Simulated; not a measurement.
**Varying the input for YS**

The reference input for the program (plane-wave DFT with PAW):

```yaml
crystal:
  lattice:
    - [0.0, 2.74365, 2.74365]
    - [2.74365, 0.0, 2.74365]
    - [2.74365, 2.74365, 0.0]
  atoms:
    - { symbol: "Y", position: [0.5, 0.5, 0.5] }
    - { symbol: S, position: [0.0, 0.0, 0.0] }
basis:
  ecutwfc: 420
kpoints:
  mp_grid: { grid: [8, 8, 8] }
hamiltonian:
  xc: pbe
scf:
  occupations: { method: gaussian, width: 0.1 }
output:
  forces: true
  stress: true
  eigenvalues: true
```

Command:

```bash
dft run input.yaml --threads 1 --pin off --max-ram 1331MiB --backend cpu --events-out ev --progress --plain --runs-dir out
```

The run converges in 6 SCF iterations on 29 irreducible k-points: pressure 2.37 GPa, no gap.

Settings here are deliberately varied, not converged. Each trial's input is given as a difference from the reference's; energies are extrapolated to zero smearing where there is one, and pressure is positive in compression.

Trial 1:

```diff
 basis:
-  ecutwfc: 420
+  ecutwfc: 210
 hamiltonian:
-  xc: pbe
+  xc: optb88
 scf:
+  max_iter: 73
```

The program refuses the input:

```text
Error: YAML parse error: error: line 14 column 7: hamiltonian.xc: unknown variant `optb88`, expected one of `lda`, `lda-pw`, `pw92`, `pbe`, `pbesol`, `rpbe`, `revpbe`, `blyp`, `pbe0`, `revpbe0`, `b3lyp`, `b3lyp5`, `hse06`, `wpbeh`, `hiss`, `lc_wpbe`, `cam_b3lyp`, `hf`, `r2scan` …
```

Next try, with these keys changed back:

```diff
 hamiltonian:
-  xc: optb88
+  xc: pbe
```

The run converges in 6 SCF iterations on 29 irreducible k-points: energy 328 meV per atom above the reference, pressure 3.21 GPa (unreliable at so low a cutoff), no gap. It warns that the cutoff lies under the recommended one, 420 eV for these potentials.

Trial 2:

```diff
 basis:
-  ecutwfc: 420
+  ecutwfc: "10 Ha"
```

The run converges in 6 SCF iterations on 29 irreducible k-points: energy 29.3 meV per atom above the reference, pressure 2.38 GPa, no gap. It warns that the cutoff lies under the recommended one, 420 eV for these potentials.

Trial 3 (one atom moved):

```diff
 crystal:
   atoms:
-    - { symbol: S, position: [0.0, 0.0, 0.0] }
+    - { symbol: S, position: [0.0364477976, 0.0364477976, -0.0364477976] }
 scf:
+  max_iter: 80
+  convergence: { dr2_threshold: "1e-9 eV" }
```

The run converges in 8 SCF iterations on 59 irreducible k-points: energy 77.7 meV per atom above the reference, pressure 4.18 GPa, largest force 1.573 eV/Å, no gap. It warns that the SCF threshold is loose for the stress.

Trial 4:

```diff
 basis:
-  ecutwfc: 420
+  ecutwfc: 170
+  precision: f64
 scf:
-  occupations: { method: gaussian, width: 0.1 }
+  occupations: { method: tetrahedron_uncorrected }
+  n_extra_bands: 3
+  eigensolver: { real_solve: false }
+  max_iter: 94
```

The run converges in 7 SCF iterations on 29 irreducible k-points: energy 1.46 eV per atom above the reference, pressure 3.06 GPa (unreliable at so low a cutoff), no gap. It warns that the printed bands weren't solved further after the SCF; that the cutoff lies under the recommended one, 420 eV for these potentials.

Trial 5:

```diff
-basis:
-  ecutwfc: 420
+basis: {}
 kpoints:
-  mp_grid: { grid: [8, 8, 8] }
+  mp_grid: { grid: [2, 2, 2], shift: [0, 0, 0.5] }
+  band_path: { path: [[0, 0, 0], [0.5, 0, 0], [0.5, 0.5, 0.5]], npoints: 4 }
 hamiltonian:
+  dispersion: d3bj
 scf:
-  occupations: { method: gaussian, width: 0.1 }
+  occupations: { method: fermi_dirac, width: "0.02 Ry" }
+  n_extra_bands: 30
+  max_iter: 100
```

The run converges in 6 SCF iterations on 2 irreducible k-points: pressure -0.19 GPa, no gap. It warns that the mesh lowers the symmetry.

Trial 6:

```diff
 crystal:
+  symmetry: { detect: true }
 basis:
-  ecutwfc: 420
+  ecutwfc: -300
 hamiltonian:
-  xc: pbe
+  xc: blyp
 scf:
+  mixing: { algorithm: msr1, preconditioner: none }
+  max_iter: 57
```

The program refuses the input:

```text
Error: invalid value for `basis.ecutwfc`: must be finite and > 0; got -300 eV
```

Next try, with these keys changed back:

```diff
 basis:
-  ecutwfc: -300
+  ecutwfc: 420
```

The run converges in 6 SCF iterations on 29 irreducible k-points: pressure 7.08 GPa, no gap.

Trial 7 (origin moved):

```diff
 crystal:
   atoms:
-    - { symbol: "Y", position: [0.5, 0.5, 0.5] }
-    - { symbol: S, position: [0.0, 0.0, 0.0] }
+    - { symbol: "Y", position: [1.398, 0.561, 1.073] }
+    - { symbol: S, position: [0.898, 0.061, 0.573] }
+  symmetry: { time_reversal: false }
 hamiltonian:
-  xc: pbe
+  xc: blyp
```

The program refuses the input:

```text
Error: inconsistent input (crystal.symmetry.time_reversal, crystal.symmetry.detect): time_reversal: false is refused where crystal.symmetry.detect is not typed false — with detection left on, false cannot take time reversal from the run: detection, or the section that takes its place, decides whether it is kept …
```

Next try, with these keys changed back:

```diff
 crystal:
   atoms:
-    - { symbol: "Y", position: [1.398, 0.561, 1.073] }
-    - { symbol: S, position: [0.898, 0.061, 0.573] }
+    - { symbol: "Y", position: [0.5, 0.5, 0.5] }
+    - { symbol: S, position: [0.0, 0.0, 0.0] }
```

The message stays the same; the change is kept.

Next try, with these keys changed back:

```diff
 crystal:
-  symmetry: { time_reversal: false }
```

The run converges in 6 SCF iterations on 29 irreducible k-points: pressure 7.08 GPa, no gap.

Trial 8:

```diff
 basis:
-  ecutwfc: 420
+  ecutwfc: "9 Ha"
 hamiltonian:
-  xc: pbe
+  xc: lda
+  hubbard: { sites: [{ species: "Y", l: d, u_eff: 2.6 }] }
+  dispersion: d3bj
 scf:
+  eigensolver: { kind: davidson }
+  max_iter: 100
```

The run converges in 6 SCF iterations on 29 irreducible k-points: pressure -3.96 GPa (unreliable at so low a cutoff), no gap. It warns that the cutoff lies under the recommended one, 420 eV for these potentials; that the dispersion damping is borrowed from another functional; that the count of filled bands differs between k-points. Under a U the state reached may not be the lowest.

Trial 9 (left-handed cell):

```diff
 crystal:
   lattice:
-    - [0.0, 2.74365, 2.74365]
-    - [2.74365, 0.0, 2.74365]
-    - [2.74365, 2.74365, 0.0]
+    - [2.74365, 0.0, 2.74365]
+    - [0.0, 2.74365, 2.74365]
+    - [2.74365, 2.74365, 0.0]
+  symmetry: { detect: false }
-basis:
-  ecutwfc: 420
+basis: {}
 kpoints:
-  mp_grid: { grid: [8, 8, 8] }
+  mp_grid: { grid: [2, 2, 2] }
 scf:
+  n_extra_bands: 3
+  max_iter: 71
 output:
-  forces: true
+  forces: false
+relax:
+  adjacent_minimum: "off"
+  f_tol: 0.01
+  max_steps: 5
+  cell: { fix: [shape] }
```

The relaxation ends after 5 steps and 25 SCF iterations, 6.07 meV per atom in free energy under its start, at 21.24 Å³/atom: energy 96.3 meV per atom below the reference, pressure 0.00 GPa, no gap.

Trial 10:

```diff
 kpoints:
-  mp_grid: { grid: [8, 8, 8] }
+  mp_grid: { grid: [4, 4, 4], shift: [0, 0, 0.5] }
 hamiltonian:
+  dispersion: d3bj
```

The run converges in 6 SCF iterations on 10 irreducible k-points: pressure -0.80 GPa, no gap. It warns that the mesh lowers the symmetry.